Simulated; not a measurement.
# B2W: strong compression, part 2 of 2

How does B2W answer strong compression? Methods of the runs shown: PAW. Its runs: volume scaled by 1 (PAW); volume scaled by 0.85 (PAW); volume scaled by 0.75 (PAW); volume scaled by 0.45 (PAW).

DFT PBE; a database cell (COD).

### 5 Volume scaled by 0.45, PAW

Input file input.yaml:

```yaml
crystal:
  lattice:
    - [2.3142544858, 0.0, 0.0]
    - [-1.1571272429, 2.0042031755, 0.0]
    - [0.0, 0.0, 2.3372437688]
  atoms:
    - { symbol: B, position: [0.3333333333, 0.6666666667, 0.5] }
    - { symbol: B, position: [0.6666666667, 0.3333333333, 0.5] }
    - { symbol: W, position: [0.0, 0.0, 0.0] }
kpoints:
  mp_grid: { grid: [14, 14, 12] }
  band_path:
    path:
      - [0.0, 0.0, 0.0]
      - [0.5, 0.0, 0.0]
      - [0.3333333333, 0.3333333333, 0.0]
      - [0.0, 0.0, 0.0]
      - [0.0, 0.0, 0.5]
      - [0.5, 0.0, 0.5]
      - [0.3333333333, 0.3333333333, 0.5]
      - [0.0, 0.0, 0.5]
      - [0.5, 0.0, 0.5]
    npoints: 6
scf:
  occupations: { method: fermi_dirac, width: 0.05 }
hamiltonian:
  xc: pbe
  pseudopotentials: { kind: paw }
output:
  forces: true
  stress: true
  eigenvalues: true
  efg: { contact_densities: true }
  populations: true
  write_density: true
  write_potential: true
  elf: true
  volumetric_format: npy
```

Run with:

```bash
> dft run input.yaml --threads 1 --pin off --max-ram 3072MiB --backend cpu --events-out ev --progress --plain --runs-dir out
```

The log of the run:

```text
W: output.efg is read without spin–orbit coupling, which moves field gradients at and beside such atoms by some per cent and up to a factor of two; PAW files take it under magnetization.noncollinear and magnetization.spin_orbit
Engine: dft
Pseudopotentials: kind: paw
Pseudopotential: B, paw, valence charge 3, recommended cutoff 420 eV (normal)
Pseudopotential: W, paw, valence charge 14, recommended cutoff 420 eV (normal)
Functional definition: PBE
  parameter kappa = 0.804
  parameter beta = 0.06672455060314922
  exchange = pbe_x(kappa = kappa, mu = beta*pi^2/3)
  correlation = pbe_c(beta = beta)
Crystal: 3 atoms, lattice volume = 10.841 Å³
Basis set: ecut = 420 eV, 211 PW (Γ), exchange–correlation on 32×32×32 points (8 copies of the dense FFT grid, shifted against one another)
Bands: 14, of which v1, the nominal top of the filled ones, is band 10 counted from 1 (9 counted from 0)
Symmetry: 24 space group operations
Space group: P6/mmm (ITA 191), of the structure as read, at distance tolerance 2.2e-5 Å
k-points: 168 of 2352
Non-local potential: B, projectors of the file, l = 0: 2, l = 1: 2, l = 2: 1
Non-local potential: W, projectors of the file, l = 0: 3, l = 1: 2, l = 2: 2, l = 3: 1
PAW form: soft (Blöchl's): semilocal exchange-correlation on the pseudo side does not see the compensation charge
PAW one-centre angular grid: B, 110 points (default); XC on 64 Gauss nodes
PAW one-centre angular grid: W, 590 points (default); XC on 64 Gauss nodes
Initial density: superposition of atomic densities (neutral atoms: chi_scale 0, normalization atom), corrected by the library's trained network
Initial wavefunctions: pseudopotential atomic-orbital guess
Functional: x = pbe(κ = 0.804, μ = 0.2195149727645171), c = pbe(β = 0.06672455060314922)
SCF iter   1: F=—  HF=-10678.882083 eV  |F-HF|=—  |Δ(HF+E_count)|=         —  Δρ=7.57e-1  dr2=5.65e1  ethr=1.77e-3  ⟨swp⟩=6.2  Hψ=15138  notcnv=0
preconditioner: auto → none  [metal: Δε(μ)=0.089 eV  Ē_g=29.370 eV  σ=0.050 eV  W_gap=0.40  n_scr=2 (ndim 8)  ℏωp=47.8 eV  f_vac=0.001  D(μ)=0.39/eV (n_scr^D=0)  sad-step TF]
SCF iter   2: F=—  HF=-10664.943365 eV  |F-HF|=—  |Δ(HF+E_count)|=    1.39e1  Δρ=4.41e-1  dr2=1.90e1  ethr=1.77e-3  ⟨swp⟩=4.9  Hψ=7595  notcnv=0  defer=36
SCF iter   3: F=—  HF=-10656.925693 eV  |F-HF|=—  |Δ(HF+E_count)|=    8.02e0  Δρ=3.95e-2  dr2=9.55e-2  ethr=1.77e-3  ⟨swp⟩=4.4  Hψ=7655  notcnv=0  defer=37
SCF iter   4: F=—  HF=-10656.919787 eV  |F-HF|=—  |Δ(HF+E_count)|=   5.91e-3  Δρ=9.34e-3  dr2=9.86e-3  ethr=4.78e-4  ⟨swp⟩=3.1  Hψ=5246  notcnv=0  defer=37
SCF iter   5: F=—  HF=-10656.915851 eV  |F-HF|=—  |Δ(HF+E_count)|=   3.94e-3  Δρ=1.33e-3  dr2=8.70e-5  ethr=4.93e-5  ⟨swp⟩=2.3  Hψ=4322  notcnv=0  defer=37
SCF iter   6: F=—  HF=-10656.915828 eV  |F-HF|=—  |Δ(HF+E_count)|=   2.32e-5  Δρ=5.45e-4  dr2=1.32e-5  ethr=4.35e-7  ⟨swp⟩=2.4  Hψ=3881  notcnv=0  defer=36
SCF iter   7: F=—  HF=-10656.915824 eV  |F-HF|=—  |Δ(HF+E_count)|=   3.92e-6  Δρ=9.74e-5  dr2=3.99e-7  ethr=6.58e-8  ⟨swp⟩=2.4  Hψ=3351  notcnv=0  defer=36
SCF iter   8: F=-10656.915824 eV  HF=-10656.915824 eV  |F-HF|=5.28e-11  |Δ(HF+E_count)|=   1.27e-7  Δρ=3.82e-6  dr2=3.32e-10  ethr=5.00e-10  ⟨swp⟩=11.6  Hψ=18487  notcnv=0
SCF 1 converged in 8 iterations: F = -10656.915824 eV  dr2 = 3.32e-10
NSCF: frozen V_eff on 49 k-points
SCF converged after 8 iterations
Free energy (F): -10656.915824 eV
Harris-Foulkes:  -10656.915824 eV  (|F-HF|=5.28e-11)
Internal energy: -10656.911495 eV  (E = F + TS)
E sigma→0 (E₀):  -10656.913659 eV
Entropy (-TS):   -0.004328 eV (-1.443 meV/atom)
Fermi energy:    49.494501 eV
--- Per-component energies (eV) ---
  E_band       = 443.360529
  E_kinetic    = 717.980354
  E_local      = -25.334047  (includes V_loc(G=0)·N_el)
  E_nonlocal   = 52.199296
  E_hartree    = 108.365172
  E_xc         = -374.272004
  E_vxc        = -370.544256  (∫ρ·V_xc dr)
  E_paw        = -8736.416899  (= ΣΔE_a)
  E_vpaw       = -147.671172  (= ΣTr[D̂ρ^β])
  E_aug_tail   = -0.000110  (compensation charges beyond the density's cutoff)
  E_ewald      = -2399.433257
  E_smearing   = -0.004328  (= −TS)
  E_closure    = 0.000000  (closes the sum)
  Σ components = -10656.915824   (vs F -10656.915824, Δ=0.00e0)
--- Forces (eV/Å), atoms counted from 1 ---
  atom   1  B     -0.00000000     0.00000000    -0.00000000
  atom   2  B     -0.00000000    -0.00000000     0.00000000
  atom   3  W     -0.00000000    -0.00000000     0.00000000
  max |Σ_I F_I| component: 2.22e-16 eV/Å
--- Stress (GPa, compression-positive) ---
     1688.343579       0.000000      -0.000000
        0.000000    1688.343579      -0.000000
       -0.000000      -0.000000    1776.495934
  P = ⅓ Tr σ = 1717.7277 GPa (17177.277 kbar)
--- PAW observables at the nuclei: V_zz in 10²¹ V/m², potentials from the cell's mean, atoms counted from 1 ---
  atom   1  B  V_zz =    -0.019619   η = 0.0000   by run symmetry: allowed
            electrostatic potential = -376.475829 V   contact ρ = 491.143887 e/Å³
  atom   2  B  V_zz =    -0.019619   η = 0.0000   by run symmetry: allowed
            electrostatic potential = -376.475829 V   contact ρ = 491.143887 e/Å³
  atom   3  W  V_zz =    +4.187563   η = 0.0000   by run symmetry: allowed
            electrostatic potential = -14856.687787 V   contact ρ = 8822330.297909 e/Å³
--- Band table (eV; the first three rows and the last of 168) ---
  k-point 0: bands = ["-27.7209", "7.7814", "10.0283", "10.0283", "27.3650", "34.8387", "35.7900", "35.7900", "45.8284", "51.9619", "51.9619", "54.8376", "55.7888", "55.7888"]
  k-point 1: bands = ["-27.6889", "7.3729", "10.0680", "10.0680", "27.8866", "35.1003", "35.9850", "35.9850", "45.7815", "49.7931", "49.7931", "54.4074", "55.7750", "55.7750"]
  k-point 2: bands = ["-27.6007", "6.3555", "10.1783", "10.1783", "29.0991", "35.9281", "36.5681", "36.5681", "45.7851", "46.8761", "46.8761", "53.2977", "53.2977", "53.4861"]
  k-point 167: bands = ["-26.0072", "4.6229", "5.3444", "6.2902", "28.1054", "29.0187", "39.3809", "41.7133", "41.7932", "55.1410", "61.9256", "62.2089", "62.8620", "64.5396"]
--- Löwdin populations: 3 sites ---
  site symbol       q [e]
     0      B      3.1526
     1      B      3.1526
     2      W     13.5822
  spilling = 0.005631 (of n_electrons = 20.000000)
```

Run time: 1.9 s. Hardware: 1 thread of AMD EPYC 9R45 (Zen 5), shared host; peak memory 0.42 GiB.

This run gives: pressure 1717.73 GPa; no gap; Vzz B1 -0.02 (η = 0.00), W3 4.19 (η = 0.00) (10²¹ V/m²).

Levels at the path's labelled points, in eV from the Fermi level:

```tsv
point	band 7	band 8	band 9	band 10	band 11	band 12	band 13
Γ	-13.70	-13.70	-3.67	2.47	2.47	5.34	6.29
M	-14.15	-9.94	-8.09	-0.86	1.33	4.76	6.75
K	-11.51	-11.10	-11.10	-3.27	-3.27	-1.61	16.96
Γ	-13.70	-13.70	-3.67	2.47	2.47	5.34	6.29
A	-8.52	-8.52	-6.93	-6.93	-6.84	-6.84	1.65
L	-16.86	-9.56	-1.54	7.12	7.41	7.75	13.69
H	-8.83	-8.83	-7.73	5.47	12.62	13.87	13.87
A	-8.52	-8.52	-6.93	-6.93	-6.84	-6.84	1.65
L	-16.86	-9.56	-1.54	7.12	7.41	7.75	13.69
```

Density in a lattice plane of the grid's cell (edges 2.31 and 2.31 Å, at 0.500 of the third edge), which holds B.

Ten even steps from '0' (0.49 e/Å³) to '9' (1.97 e/Å³):
```
223334567899988765433322
333445667788887655433322
334455666666666655433333
444566554445566655443333
456665432223456665444444
667664310124567666555555
778764210124678776655666
888764211356888877666678
998764333578999876566788
998765456789998765456789
988766567899987533346789
887666677888865311246788
766655667787642101246787
655555566676542101346676
444444456665432223456665
433334455666554445566544
333333455666666666655443
322333455678888776654433
222333456788999876543332
222334457899999875443322
```
Columns run along the first of these edges and rows up along the second, over one cell in 24 and 20 even steps from the bottom left corner. Atoms in the plane (fractional): B at (0.33, 0.67), B at (0.67, 0.33).

ELF in the same plane.

Ten even steps from ' ' (0.01) to '@' (0.81):
```
::----====++**##%%%%%%%%%%%%%%%%##**++==----::::
------==++****##################****++==--------
--====++**++++++==========++******++++==--------
==++++++++==----::::..::::==++******++++========
****##**++--..          ..--++**##****++++++++++
######**==::          ..::++########****++******
%%%%%%++--..          ::==**%%%%%%##********####
@@%%%%++--..      ..::==##%%@@%%%%##++++++**##%%
@@@@%%++--::  ....--++##%%@@@@##**++--====**%%%%
@@@@%%**--::..::--**%%@@@@@@%%**--::..::--**%%@@
@@%%%%**====--++**##@@@@%%##++--....  ::--++%%@@
@@%%##**++++++##%%%%@@%%##==::..      ..--++%%%%
%%####********##%%%%%%**==::          ..--++%%%%
##******++****########++::..          ::==**####
**++++++++++****##**++--..          ..--++**##**
==========++++******++==::::..::::----==++++++++
----------==++++******++==========++++++**++====
----------==++****##################****++==----
::::::----==++**##%%%%%%%%%%%%%%%%##**++====----
::::::--==++**##%%%%@@@@@@@@@@%%%%##**++==--::::
```
Columns run along the first of these edges and rows up along the second, over one cell in 24 and 20 even steps from the bottom left corner. Atoms in the plane (fractional): B at (0.33, 0.67), B at (0.67, 0.33).

Both are smooth fields of the valence electrons: close to the nuclei they are not physical.

Outside the cores ELF peaks at 0.81 on the B–B line, 0.7 Å from B.

### 6 Side by side

| method | volume over the first | volume (Å³/atom) | pressure (GPa) | SCF cycles, all passes | time |
| --- | --- | --- | --- | --- | --- |
| PAW | 1 | 8.030 | 37.58 | 6 | 2.1 s |
| PAW | 0.85 | 6.826 | 142.12 | 6 | 2.1 s |
| PAW | 0.75 | 6.023 | 271.10 | 6 | 2 s |
| PAW | 0.45 | 3.614 | 1717.73 | 8 | 1.9 s |

### 7 Outcome

The summary covers parts 1 to 2.

| quantity | value |
| --- | --- |
| PAW pressure at 0.45 of the volume | 1717.7 GPa |
| fitted bulk modulus at zero pressure (PAW) | 339 GPa |
| its pressure derivative | 3.91 |

In words: At 0.45 of the starting volume PAW gives 1718 GPa. One third-order Birch-Murnaghan curve follows these points (B₀ = 339 GPa, B′ = 3.91, misfit at most 0.24 GPa). A fit over so wide a range leans to the high pressures, so B₀ can be off by several per cent. No all-electron run checks these rows here, and frozen cores can fail under such compression. The ions are at rest, and the electrons smeared by 0.05 eV. Spin-orbit coupling is left out, though the cell holds W; in elements this heavy it can shift bands and gaps by tenths of an eV.
